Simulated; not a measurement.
**Donors, acceptors and traps in MoS₂ (R3m)**

Plane-wave DFT, PBE, scalar-relativistic PAW potentials, cutoff 420 eV, no spin-orbit coupling; collinear spin where a cell may carry moments. Host MoS₂ (R3m), Kohn–Sham gap 1.45 eV. Supercells of the given numbers of host atoms, atoms relaxed at the host's cell, one site and start each; cells this small leave errors of tenths of an eV. Charged cells carry image-charge and alignment terms; levels count from the valence band top.

```csv
defect,host atoms,levels between neighbouring charges (eV)
Mo on a S site (a),39,"(+1/0) 0.41, (0/-1) 1.00"
Nb on a Mo site (a),39,"(+1/0) under the valence top, (0/-1) 0.12"
O on a S site (a),39,"(+1/0) under the valence top, (0/-1) over the conduction bottom"
V on a Mo site (a),39,"(+1/0) under the valence top, (0/-1) 0.17"
```

Question: Which charge does each defect take with the Fermi level 0.1 eV inside either band edge, and what does it do to the carriers?

Answer: A charge q is lowest where E(q) + qE_F is least, so a level marks the Fermi energy at which two charges cost the same; where a level to a lower charge lies under the one before it, the charge between is skipped.
- Mo on a S site (a): +1 near the valence top, -1 near the conduction bottom; amphoteric: it gives electrons in p-type and takes them in n-type material (the potential alignment is flagged as doubtful, which leaves tenths of an eV).
- Nb on a Mo site (a): 0 near the valence top, -1 near the conduction bottom; acceptor with its level within 0.2 eV of the valence band or below it (partly filled band).
- O on a S site (a): 0 near the valence top, 0 near the conduction bottom; neutral across this gap.
- V on a Mo site (a): 0 near the valence top, -1 near the conduction bottom; acceptor with its level within 0.2 eV of the valence band or below it.

Where marked, a charge state leaves a partly filled band, of the host or of a defect level that is degenerate or spread by the small cell, so the level is doubtful. Only the charges computed compete, so others of either sign may be missing and a defect may be amphoteric. A level outside the gap means that the carrier costs less in a host band than on the defect. Shallow levels can't be resolved in cells this small, and a functional that widens the gap moves the band edges away from deep levels, so a level near an edge here may be deep in the real crystal.

Cost: about 310 core-minutes for the runs cited, on Arm Neoverse V2, Arm Neoverse V1, Intel Xeon Platinum 8488C (Sapphire Rapids) (shared hosts).